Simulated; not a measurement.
A first try at a small convex hull of the Mg-Au system, using the program's Python interface.

`mgau_hull.py`
```python
# -*- coding: utf-8 -*-
"""Convex hull of a few Mg-Au phases, after relaxing atoms and volume at fixed cell shape."""

from collections import Counter
import warnings

import dft as az
from pymatgen.analysis.phase_diagram import PDEntry, PhaseDiagram
from pymatgen.core import Composition
from tabulate import tabulate

PHASES = {
    "MgAu Pm-3m": (
        [[3.259, 0.0, 0.0], [0.0, 3.259, 0.0], [0.0, 0.0, 3.259]],
        [
            ("Mg", [0.5, 0.5, 0.5]),
            ("Au", [0.0, 0.0, 0.0]),
        ],
    ),
    "MgAu3 Pm-3m": (
        [[4.106527, 0.0, 0.0], [0.0, 4.106527, 0.0], [0.0, 0.0, 4.106527]],
        [
            ("Mg", [0.0, 0.0, 0.0]),
            ("Au", [0.5, 0.5, 0.0]),
            ("Au", [0.5, 0.0, 0.5]),
            ("Au", [0.0, 0.5, 0.5]),
        ],
    ),
    "Mg": (
        [[3.2093, 0.0, 0.0], [-1.60465, 2.779335, 0.0], [0.0, 0.0, 5.2103]],
        [
            ("Mg", [1 / 3, 2 / 3, 0.25]),
            ("Mg", [2 / 3, 1 / 3, 0.75]),
        ],
    ),
    "Au": (
        [[0.0, 2.035, 2.035], [2.035, 0.0, 2.035], [2.035, 2.035, 0.0]],
        [
            ("Au", [0.0, 0.0, 0.0]),
        ],
    ),
}


def build(vectors, sites):
    crystal = az.Crystal(lattice=az.Lattice(vectors))
    for symbol, position in sites:
        crystal = crystal.atom(symbol, position)
    return crystal


def compute(name, crystal):
    calc = (
        crystal.calculation()
        .functional(az.Functional.PBESOL)
        .basis(510)
        .kpoints(spacing=0.14)
        .occupations("fermi_dirac", width=0.05)
    )
    calc = calc.relax(force_tolerance=0.03, max_steps=30, fix_cell=["shape"])
    return calc.run(threads=1, backend="cpu")


def counts(outcome):
    return Counter(site.symbol for site in outcome.lattice.sites)

warnings.simplefilter("ignore")

phases = {name: build(*cell) for name, cell in PHASES.items()}

done = {name: compute(name, crystal) for name, crystal in phases.items()}

entries = [PDEntry(Composition(dict(counts(o))), o.report["energy_sigma0_ev"], name=name) for name, o in done.items()]
diagram = PhaseDiagram(entries)
rows = [(e.name, e.composition.get_atomic_fraction("Au"), diagram.get_form_energy_per_atom(e), diagram.get_e_above_hull(e)) for e in entries]
rows.sort(key=lambda row: row[1])
print(tabulate(rows, headers=["phase", "x(Au)", "E_form (eV/atom)", "above hull (eV/atom)"], floatfmt=".4f", tablefmt="plain"))
print("on the hull of these phases:", ", ".join(row[0] for row in rows if row[3] < 1e-6))
```

```console
$ python mgau_hull.py
Traceback (most recent call last):
  File "mgau_hull.py", line 69, in <module>
    phases = {name: build(*cell) for name, cell in PHASES.items()}
                    ~~~~~^^^^^^^
  File "mgau_hull.py", line 46, in build
    crystal = az.Crystal(lattice=az.Lattice(vectors))
                                 ~~~~~~~~~~^^^^^^^^^
TypeError: Lattice.__init__() takes 1 positional argument but 2 were given
```

Why does it end like this?

The fault: a lattice is made by Lattice.of, not by the class itself. The correction:

```diff
--- before
+++ after
@@ -45,3 +45,3 @@
 def build(vectors, sites):
-    crystal = az.Crystal(lattice=az.Lattice(vectors))
+    crystal = az.Crystal(lattice=az.Lattice.of(vectors))
     for symbol, position in sites:
```

After the fix:

```console
$ python mgau_hull.py
phase          x(Au)    E_form (eV/atom)    above hull (eV/atom)
Mg            0.0000              0.0000                  0.0000
MgAu Pm-3m    0.5000             -0.5975                  0.0000
MgAu3 Pm-3m   0.7500             -0.4040                  0.0000
Au            1.0000              0.0000                  0.0000
on the hull of these phases: Mg, MgAu Pm-3m, MgAu3 Pm-3m, Au
```

Atoms and volume are relaxed with the cell's shape held, which in cells of lower than cubic symmetry can hide stresses and shift volumes. Spin-orbit coupling, which matters for elements this heavy, is left out. The cells come from databases of deposited and of computed structures, and not all need be stable phases. Differences under 10 to 15 meV an atom lie within the error of mesh and functional, so such verdicts may flip; only the cells listed enter the hull. The whole script took 85 s on 1 thread of Arm Neoverse V2, with other jobs on the host, peak memory 0.62 GiB.
